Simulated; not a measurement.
Runs of the program on InGaP2. The structure is trigonal, space group R3m (No. 160). The conventional cell has a = 4.055 Å, b = 4.055 Å, c = 19.903 Å, α = 90.00°, β = 90.00°, γ = 120.00°. Around In (site symmetry 3m) lie 4 P at 2.52 to 2.58 Å. Ga (site symmetry 3m) has 4 P at 2.38 to 2.45 Å as nearest neighbours. Around P (site symmetry 3m) lie 3 Ga at 2.45 Å and 1 In at 2.58 Å. Around P (site symmetry 3m) lie 1 Ga at 2.38 Å and 3 In at 2.52 Å. The cell comes from a database or a generator and needn't be the stable form of this composition.

```csv
task,level,cutoff (eV),smearing,gap on the mesh (eV),V0 of scaled cells (Å³/atom),B0 (GPa)
Born charges and dielectric tensor,PBE,420,fixed,0.55,-,-
equation of state,PBEsol,420,fermi-dirac 0.05 eV,-,(a),75
equation of state,r2SCAN,500,fermi-dirac 0.05 eV,-,22.99,76
phonons,PBE,420,fixed,0.55,-,-
```

Alike in all rows: potentials or basis built-in PAW; no spin polarisation; cell as given; k mesh 8 × 8 × 8.

**Question.** Estimate the missing entries.

**Answer.** (a) 22.73.

Caveats: spin-orbit coupling is left out, which moves the levels of the heavy elements (some runs); the cell was scaled at fixed shape and fractional positions, which overstates the stiffness of a crystal with free parameters, most of all of layers and chains (some runs); the gap is small at this level, which inflates the dielectric constant (some runs); the PAW data sets were made with another functional, which shifts forces and pressure a little (some runs).

A k mesh can miss the band edges, and the runs leave out spin-orbit coupling on Ga, In.

Run times: 4 timed runs behind this took 59 s to 6.3 min of wall time each, on one thread of Intel Xeon at 2.3 GHz. For example: PBEsol equation of state (4 atoms), 59 s; r2SCAN equation of state (4 atoms), 2.3 min; PBE phonon run, 6.3 min. Launch command of the longest: `dft run input.yaml --threads 1 --pin off --max-ram 3584MiB --backend cpu --events-out ev --progress --plain --runs-dir out`. This isn't a like-for-like benchmark. The hosts were shared, and the program was a development build.
